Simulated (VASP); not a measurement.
# Mg3ZnO4 (Pm-3m) in VASP: dielectric tensor with PBEsol

Aim: the dielectric tensor of Mg3ZnO4 with PBEsol.

Program: VASP 6.6.1. These are calculated values, not measurements. Logs are shortened: lines on timing, memory, paths and dates and some standing lists are left out, and cuts for length are marked.

## Step 1: The crystal as given

The structure is cubic, space group Pm-3m (No. 221). The conventional cell has a = 4.280 Å, b = 4.280 Å, c = 4.280 Å, α = 90.00°, β = 90.00°, γ = 90.00°. Mg (site symmetry 4/mmm) is surrounded by 6 O at 2.14 Å. Around Zn (site symmetry m-3m) lie 6 O at 2.14 Å. O (site symmetry 4/mmm) is surrounded by 4 Mg at 2.14 Å and 2 Zn at 2.14 Å. O (site symmetry m-3m) has 6 Mg at 2.14 Å as nearest neighbours.

The cell comes from a database or a generator and needn't be the stable form of this composition.

## Step 2: Dielectric tensor, PBEsol

Input file INCAR:

```
PREC = Accurate
ENCUT = 520
EDIFF = 1E-8
ISMEAR = 0
SIGMA = 0.01
LREAL = False
LASPH = True
NELM = 100
ALGO = Normal
ISIF = 2
LWAVE = False
LCHARG = False
GGA = PS
LEPSILON = True
```

Input file KPOINTS:

```
Automatic mesh
0
Gamma
  4 4 4
```

Input file POSCAR:

```
Mg3ZnO4
1.0
    4.2800777500      0.0000000000      0.0000000000
    0.0000000000      4.2800777500      0.0000000000
    0.0000000000      0.0000000000      4.2800777500
Mg Zn O
3 1 4
Direct
    0.0000000000      0.5000000012      0.5000000012
    0.5000000012      0.0000000000      0.5000000012
    0.5000000012      0.5000000012      0.0000000000
    0.0000000000      0.0000000000      0.0000000000
    0.5000000012      0.0000000000      0.0000000000
    0.5000000012      0.5000000012      0.5000000012
    0.0000000000      0.0000000000      0.5000000012
    0.0000000000      0.5000000012      0.0000000000
```

Potentials or basis: VASP PAW PBE potentials, release 64 (Mg, Zn, O).

Command:

```sh
$ cat potpaw_PBE.64/Mg/POTCAR potpaw_PBE.64/Zn/POTCAR potpaw_PBE.64/O/POTCAR > POTCAR
$ mpirun -np 1 vasp_std > vasp.out
```

OUTCAR:

```text
PREC = Accurate
   ENCUT = 520
   EDIFF = 1E-8
   ISMEAR = 0
   LREAL = False
   LASPH = True
   NELM = 100
   ISIF = 2
   GGA = PS
   LEPSILON = True

 ion  position               nearest neighbor table
   1  0.000  0.500  0.500-   6 2.14   7 2.14   8 2.14   6 2.14   8 2.14   7 2.14   4 3.03   2 3.03
                             3 3.03   3 3.03   4 3.03   3 3.03   2 3.03   4 3.03   2 3.03   3 3.03
   2  0.500  0.000  0.500-   5 2.14   6 2.14   7 2.14   6 2.14   5 2.14   7 2.14   4 3.03   1 3.03
                             3 3.03   3 3.03   4 3.03   3 3.03   1 3.03   4 3.03   1 3.03   1 3.03
   3  0.500  0.500  0.000-   5 2.14   6 2.14   8 2.14   6 2.14   5 2.14   8 2.14   4 3.03   1 3.03
                             2 3.03   2 3.03   4 3.03   2 3.03   1 3.03   4 3.03   1 3.03   1 3.03
   4  0.000  0.000  0.000-   5 2.14   7 2.14   8 2.14   5 2.14   8 2.14   7 2.14   1 3.03   2 3.03
                             3 3.03   1 3.03   3 3.03   3 3.03   1 3.03   2 3.03   2 3.03   2 3.03
   5  0.500  0.000  0.000-   2 2.14   3 2.14   4 2.14   2 2.14   3 2.14   4 2.14
   6  0.500  0.500  0.500-   1 2.14   2 2.14   3 2.14   3 2.14   2 2.14   1 2.14
   7  0.000  0.000  0.500-   1 2.14   2 2.14   4 2.14   1 2.14   2 2.14   4 2.14
   8  0.000  0.500  0.000-   1 2.14   3 2.14   4 2.14   1 2.14   3 2.14   4 2.14

  LATTYP: Found a simple cubic cell.
 ALAT       =     4.2800777500

  Lattice vectors:

 A1 = (   4.2800777500,   0.0000000000,   0.0000000000)
 A2 = (   0.0000000000,   4.2800777500,   0.0000000000)
 A3 = (   0.0000000000,   0.0000000000,   4.2800777500)

Analysis of symmetry for initial positions (statically):
=====================================================================
 Subroutine PRICEL returns:
 Original cell was already a primitive cell.

 Routine SETGRP: Setting up the symmetry group for a
 simple cubic supercell.

 Subroutine GETGRP returns: Found 48 space group operations
 (whereof 48 operations were pure point group operations)
 out of a pool of 48 trial point group operations.

The static configuration has the point symmetry O_h .

Analysis of symmetry for dynamics (positions and initial velocities):
=====================================================================
 Subroutine PRICEL returns:
 Original cell was already a primitive cell.

 Routine SETGRP: Setting up the symmetry group for a
 simple cubic supercell.

 Subroutine GETGRP returns: Found 48 space group operations
 (whereof 48 operations were pure point group operations)
 out of a pool of 48 trial point group operations.

The dynamic configuration has the point symmetry O_h .

 Subroutine INISYM returns: Found 48 space group operations
 (whereof 48 operations are pure point group operations),
 and found     1 'primitive' translations

----------------------------------------------------------------------------------------

                                     Primitive cell

  volume of cell :      78.4070

  direct lattice vectors                    reciprocal lattice vectors
     4.280077750  0.000000000  0.000000000     0.233640616  0.000000000  0.000000000
     0.000000000  4.280077750  0.000000000     0.000000000  0.233640616  0.000000000
     0.000000000  0.000000000  4.280077750     0.000000000  0.000000000  0.233640616

  length of vectors
     4.280077750  4.280077750  4.280077750     0.233640616  0.233640616  0.233640616

  position of ions in fractional coordinates (direct lattice)
     0.000000000  0.500000001  0.500000001
     0.500000001  0.000000000  0.500000001
     0.500000001  0.500000001  0.000000000
     0.000000000  0.000000000  0.000000000
     0.500000001  0.000000000  0.000000000
     0.500000001  0.500000001  0.500000001
     0.000000000  0.000000000  0.500000001
     0.000000000  0.500000001  0.000000000

  ion indices of the primitive-cell ions
   primitive index   ion index
                 1           1
                 2           2
                 3           3
                 4           4
                 5           5
                 6           6
                 7           7
                 8           8

----------------------------------------------------------------------------------------

 KPOINTS: Automatic mesh

Automatic generation of k-mesh.
 Grid dimensions read from file:
 generate k-points for:    4    4    4

 Generating k-lattice:

  Cartesian coordinates                     Fractional coordinates (reciprocal lattice)
     0.058410154  0.000000000  0.000000000     0.250000000  0.000000000  0.000000000
     0.000000000  0.058410154  0.000000000     0.000000000  0.250000000  0.000000000
     0.000000000  0.000000000  0.058410154     0.000000000  0.000000000  0.250000000

  Length of vectors
     0.058410154  0.058410154  0.058410154
[... 62 lines left out ...]
  Thomas-Fermi vector in A             =   2.458708
   LORBIT       =      0    0 simple, 1 ext, 2 COOP (PROOUT), +10 PAW based schemes
   GGA     = PS    functional components
   LHFCALC =     F    Hartree Fock is set to
   AEXX    =    0.0000 exact exchange contribution
   IVDW    =     0    specifies the selected vdW correction
   LEPSILON=     T    determine dielectric tensor
   LRPA    =     F    only Hartree local field effects (RPA)
 non-spin polarized calculation
 Gauss-broadening in eV      SIGMA  =   0.01
  energy-cutoff  :      520.00
  volume of cell :       78.41
 maximum number of plane-waves:      2176
 NGX is ok and might be reduce to    32
   NGX = 15   NGY = 15   NGZ = 15

--------------------------------------- Ionic step        1  -------------------------------------------

 number of electron      42.0000012 magnetization

 E-fermi :   3.4508     XC(G=0): -11.4435

 val. band max:        3.3945051398   @ k =   0.5000   0.5000   0.5000
 cond. band min:       5.3980772990   @ k =   0.0000   0.0000   0.0000
 fundamental gap:      2.0035721592
 Fermi energy:         3.4508185650

 k-point     1 :       0.0000    0.0000    0.0000
  band No.  band energies     occupation
      1     -14.6880      2.00000
      2     -13.2635      2.00000
      3     -13.2635      2.00000
      4     -13.1173      2.00000
      5      -1.7172      2.00000
      6      -1.7172      2.00000
[... 279 lines left out ...]
     25       9.9329      0.00000
     26      12.4261      0.00000

  FORCE on cell =-STRESS in cart. coord.  units (eV):
  Direction    XX          YY          ZZ          XY          YZ          ZX
  --------------------------------------------------------------------------------------
  -------------------------------------------------------------------------------------
  Total       -2.7883175     -2.7883175     -2.7883175      0.0000000      0.0000000     -0.0000000
  in kB      -56.9767711    -56.9767711    -56.9767711      0.0000000      0.0000000     -0.0000000
  external PRESSURE =     -56.9767711 kB  Pullay stress =       0.0000000 kB

 VOLUME and BASIS-vectors are now :
 -----------------------------------------------------------------------------
  energy-cutoff  :      520.00
  volume of cell :       78.41
      direct lattice vectors                 reciprocal lattice vectors
     4.280077750  0.000000000  0.000000000     0.233640616  0.000000000  0.000000000
     0.000000000  4.280077750  0.000000000     0.000000000  0.233640616  0.000000000
     0.000000000  0.000000000  4.280077750     0.000000000  0.000000000  0.233640616

 POSITION                                       TOTAL-FORCE (eV/Angst)
 -----------------------------------------------------------------------------------
      0.00000      2.14004      2.14004         0.000000      0.000000      0.000000
      2.14004      0.00000      2.14004         0.000000      0.000000      0.000000
      2.14004      2.14004      0.00000         0.000000      0.000000      0.000000
      0.00000      0.00000      0.00000         0.000000      0.000000      0.000000
      2.14004      0.00000      0.00000         0.000000      0.000000      0.000000
      2.14004      2.14004      2.14004         0.000000      0.000000      0.000000
      0.00000      0.00000      2.14004         0.000000      0.000000      0.000000
      0.00000      2.14004      0.00000         0.000000      0.000000      0.000000
 -----------------------------------------------------------------------------------
    total drift:                               -0.000010     -0.000010     -0.000010

  FREE ENERGIE OF THE ION-ELECTRON SYSTEM (eV)
  ---------------------------------------------------
  free  energy   TOTEN  =       -47.0230821414 eV

  energy  without entropy=      -47.0230821414  energy(sigma->0) =      -47.02308214

 HEAD OF MICROSCOPIC STATIC DIELECTRIC TENSOR (INDEPENDENT PARTICLE, excluding Hartree and local field effects)
 ------------------------------------------------------
           3.928380     0.000000     0.000000
          -0.000000     3.928380     0.000000
           0.000000     0.000000     3.928380
 ------------------------------------------------------

 Free energy of the ion-electron system (eV)
  ---------------------------------------------------
  ---------------------------------------------------
  free energy    TOTEN  =        -0.65745125 eV

  energy without entropy =       -0.65745125

------------------------ aborting loop because EDIFF is reached ----------------------------------------

--------------------------------------- Ionic step        2  -------------------------------------------

------------------------ aborting loop because EDIFF is reached ----------------------------------------

--------------------------------------- Ionic step        3  -------------------------------------------

 Free energy of the ion-electron system (eV)
  ---------------------------------------------------
  ---------------------------------------------------
  free energy    TOTEN  =        -0.65745146 eV

  energy without entropy =       -0.65745146

------------------------ aborting loop because EDIFF is reached ----------------------------------------

 PIEZOELECTRIC TENSOR FIELD DIRECTION 3  (e Angst)
 -----------------------------------------------------------------------------
     0.00230  0.00000  0.00000           (  0.00003  0.00000 -0.00000)
     0.00000  0.00230 -0.00000           (  0.00000  0.00003  0.00000)
    -0.00000 -0.00000 -0.00267           ( -0.00000  0.00000  0.00000)

 PIEZOELECTRIC TENSOR FIELD DIRECTION 3  (C/m^2)
 -----------------------------------------------------------------------------
     0.00047  0.00000  0.00000
     0.00000  0.00047 -0.00000
    -0.00000 -0.00000 -0.00054

 MACROSCOPIC STATIC DIELECTRIC TENSOR (including local field effects in DFT)
 ------------------------------------------------------
           3.837287     0.000000     0.000000
          -0.000000     3.837287    -0.000000
          -0.000000     0.000000     3.837287
 ------------------------------------------------------

 PIEZOELECTRIC TENSOR (including local field effects)  for field in x, y, z        (e  Angst)
          XX          YY          ZZ          XY          YZ          ZX
  --------------------------------------------------------------------------------
  x     0.00000     0.00000     0.00000     0.00000     0.00000     0.00000
  y     0.00000     0.00000     0.00000     0.00000     0.00000     0.00000
  z     0.00000     0.00000     0.00000     0.00000     0.00000     0.00000

 PIEZOELECTRIC TENSOR (including local field effects)  for field in x, y, z        (C/m^2)
          XX          YY          ZZ          XY          YZ          ZX
  --------------------------------------------------------------------------------
  x     0.00000     0.00000     0.00000     0.00000     0.00000     0.00000
  y     0.00000     0.00000     0.00000     0.00000     0.00000     0.00000
  z     0.00000     0.00000     0.00000     0.00000     0.00000     0.00000

 BORN EFFECTIVE CHARGES (including local field effects) (in |e|, cummulative output)
 ---------------------------------------------------------------------------------
 ion    1
    1     1.99023     0.00000    -0.00000
    2     0.00000     2.00896    -0.00000
    3     0.00000    -0.00000     2.00896
 ion    2
    1     2.00896     0.00000    -0.00000
    2     0.00000     1.99023     0.00000
    3    -0.00000    -0.00000     2.00896
 ion    3
    1     2.00896     0.00000     0.00000
    2     0.00000     2.00896     0.00000
    3     0.00000    -0.00000     1.99023
 ion    4
    1     2.37386    -0.00000     0.00000
    2     0.00000     2.37386     0.00000
    3     0.00000     0.00000     2.37386
 ion    5
    1    -2.52841    -0.00000    -0.00000
    2    -0.00000    -1.94370    -0.00000
    3     0.00000     0.00000    -1.94370
 ion    6
    1    -1.96620     0.00000     0.00000
    2    -0.00000    -1.96620     0.00000
    3    -0.00000     0.00000    -1.96620
 ion    7
    1    -1.94370     0.00000     0.00000
    2    -0.00000    -1.94370    -0.00000
    3     0.00000     0.00000    -2.52841
 ion    8
    1    -1.94370    -0.00000    -0.00000
    2    -0.00000    -2.52841     0.00000
    3    -0.00000    -0.00000    -1.94370
```

Run time: 3.5 min. Hardware: 1 thread of Intel Xeon Platinum 8488C (Sapphire Rapids), shared host; peak memory 0.26 GiB.

What came out:

```
Band gap on the k mesh                  : 2.00 eV, indirect (least direct gap 3.04 eV)
Electronic dielectric tensor (diagonal) : 3.84
Born charges (mean of the diagonal)     : Mg +2.00; Zn +2.37; O -2.14, -1.97 e
```

Levels at points of the mesh, in eV from the valence-band top:
| k point | band 17 | band 18 | band 19 | band 20 | band 21 | band 22 | band 23 | band 24 | band 25 | band 26 |
| --- | --- | --- | --- | --- | --- | --- | --- | --- | --- | --- |
| (0.00, 0.00, 0.00) | -2.31 | -2.31 | -1.04 | -1.04 | -1.04 | 2.00 | 5.73 | 8.47 | 8.47 | 8.62 |
| (0.50, 0.00, 0.00) | -2.26 | -1.86 | -1.86 | -1.54 | -1.54 | 5.29 | 6.48 | 8.96 | 9.93 | 9.93 |
| (0.50, 0.50, 0.00) | -2.43 | -1.63 | -1.60 | -1.60 | 0.00 | 7.04 | 7.51 | 7.51 | 8.03 | 9.83 |
| (0.50, 0.50, 0.50) | -1.40 | -1.40 | -1.40 | 0.00 | 0.00 | 6.00 | 6.00 | 6.00 | 6.54 | 9.03 |

Electronic dielectric tensor:
```
3.84 0.00 0.00
0.00 3.84 0.00
0.00 0.00 3.84
```

Born effective charge tensors (e):
atom 1, Mg
```
1.99 0.00 0.00
0.00 2.01 0.00
0.00 0.00 2.01
```
atom 2, Mg
```
2.01 0.00 0.00
0.00 1.99 0.00
0.00 0.00 2.01
```
atom 3, Mg
```
2.01 0.00 0.00
0.00 2.01 0.00
0.00 0.00 1.99
```
atom 4, Zn
```
2.37 0.00 0.00
0.00 2.37 0.00
0.00 0.00 2.37
```
atom 5, O
```
-2.53  0.00  0.00
 0.00 -1.94  0.00
 0.00  0.00 -1.94
```
atom 6, O
```
-1.97  0.00  0.00
 0.00 -1.97  0.00
 0.00  0.00 -1.97
```
atom 7, O
```
-1.94  0.00  0.00
 0.00 -1.94  0.00
 0.00  0.00 -2.53
```
atom 8, O
```
-1.94  0.00  0.00
 0.00 -2.53  0.00
 0.00  0.00 -1.94
```

Caveat: the PAW data sets were made with another functional, which shifts forces and pressure a little.
